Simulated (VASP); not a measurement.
Runs of VASP 6.6.1 on GdZn. The structure is cubic, space group Pm-3m (No. 221). Conventional cell: a = 3.618 Å, b = 3.618 Å, c = 3.618 Å, α = 90.00°, β = 90.00°, γ = 90.00°. Gd (site symmetry m-3m) has 8 Zn at 3.13 Å as nearest neighbours. Zn (site symmetry m-3m) has 8 Gd at 3.13 Å as nearest neighbours. 

```csv
level,U,k mesh,cutoff (eV),gap on the mesh (eV),pressure (GPa),moment (μB)
PBEsol+U,Gd f U = 6.0 eV,9 × 9 × 9,600,none,-3.2,7.72
PBEsol+U,Gd f U = 6.0 eV,13 × 13 × 13,520,none,-3.2,7.68
PBEsol+U,Gd f U = 6.0 eV,9 × 9 × 9,700,none,-3.2,7.72
PBEsol+U,Gd f U = 6.0 eV,9 × 9 × 9,500,none,-3.2,7.72
r2SCAN,-,9 × 9 × 9,520,none,-1.6,(a)
```

Alike in all rows: task electric field gradients; potentials or basis VASP PAW PBE potentials, release 64 (Gd, Zn); spin collinear, ferromagnetic start; cell as given; smearing fermi-dirac 0.05 eV.

Task: Fill in the values left out.

Result: (a) 7.78.

Caveats: the PAW data sets were made with another functional, which shifts forces and pressure a little; spin-orbit coupling is left out, which moves the levels of the heavy elements; without U or exact exchange the f levels are misplaced, which can shift volumes (some runs).

A k mesh can miss the band edges, and the runs leave out spin-orbit coupling on Gd.

A gap of «none» marks a metal or a gap under the smearing width.

Time and hardware: 5 timed runs behind this (inputs of 2 atoms) took 2.2 to 13 min of wall time each (median 3 min), on one MPI rank of Intel Xeon Platinum 8259CL (Skylake/Cascade Lake). Launch command: `mpirun -np 1 vasp_std > vasp.out`. The hosts were shared with other jobs.
